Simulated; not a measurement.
## Time and memory for MgF₂

```yaml
crystal:
  lattice:
    - [4.643975, 0.0, 0.0]
    - [0.0, 4.734953, 0.0]
    - [0.0, 0.0, 3.09233]
  atoms:
    - { symbol: Mg, position: [0.5, 0.5, 0.5] }
    - { symbol: Mg, position: [0.0, 0.0, 0.0] }
    - { symbol: F, position: [0.785832, 0.179816, 0.5] }
    - { symbol: F, position: [0.214168, 0.820184, 0.5] }
    - { symbol: F, position: [0.285832, 0.320184, 0.0] }
    - { symbol: F, position: [0.714168, 0.679816, 0.0] }
kpoints:
  mp_grid: { grid: [4, 4, 6] }
scf:
  occupations: { method: fermi_dirac, width: 0.02 }
hamiltonian:
  xc: pbe
  pseudopotentials: { kind: paw }
output:
  forces: true
  stress: true
  populations: true
  efg: { quadrupole_moments_barn: { Mg: 0.1994 }, contact_densities: true }
  write_density: true
  write_potential: true
  elf: true
  volumetric_format: npy
```

```sh
dft run input.yaml --threads 1 --pin off --max-ram 3072MiB --backend cpu --events-out ev --progress --plain --runs-dir out
```

It runs on 1 thread of Arm Neoverse V2 (aarch64; 8 cores open to the job, memory cap 3.0 GiB, no GPU), a shared host with a load of 0.5 a core.

Question: How much time and memory should be set aside?

Answer: About 4.8 s of wall time (4.8 s of CPU time) and 0.36 GiB. The run holds 48 valence electrons in 30 bands, about 1319 plane waves a k-point and 36 irreducible k-points, and took 6 SCF iterations. Times on a shared host vary by tens of per cent.
